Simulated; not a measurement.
# BaAu$_{2}$ under strain

The calculation used DFT PBEsol, scalar-relativistic, plane waves, PAW. Settings: 420 eV cutoff, 12×12×12 k-mesh, Gaussian smearing of 0.10 eV, no spin polarisation.

Starting point, cell and atoms relaxed:

```
CELL_PARAMETERS angstrom
4.78378 0.00000 0.00000
-2.39189 4.14288 0.00000
0.00000 0.00000 4.10890
ATOMIC_POSITIONS crystal
Ba 0.00000 0.00000 0.00000
Au 0.33333 0.66667 0.50000
Au 0.66667 0.33333 0.50000
```

Deformation: all cell vectors scaled alike, the atoms relaxed, all within the symmetry that the strain leaves. Energies are extrapolated to zero smearing.

Spin–orbit coupling is left out, which can shift energies with elements as heavy as these.

```csv
strain (%),ΔE (meV/atom),a (Å),b (Å),c (Å)
-6.0,212.5,4.497,4.497,3.862
-4.0,86.4,4.592,4.592,3.945
-2.0,19.7,4.688,4.688,4.027
+0.0,0.0,4.784,4.784,4.109
+2.0,17.2,4.879,4.879,4.191
+4.0,63.2,4.975,4.975,4.273
+6.0,131.3,5.071,5.071,4.355
```

Problem. What stiffness (1/V) d²E/dε² at zero strain does a cubic fit over all points give?

Solution. A cubic fit gives (1/V) d²E/dε² = 565 GPa at zero strain (nine times the bulk modulus at fixed shape).

Run times: 7 of the runs behind this (PBEsol single point; inputs of 3 atoms) took 16 to 29 s of wall time each (median 21 s), on one thread of Arm Neoverse V1 or Arm Neoverse V2. The hosts were shared, so the times are rough. The program was a development build.
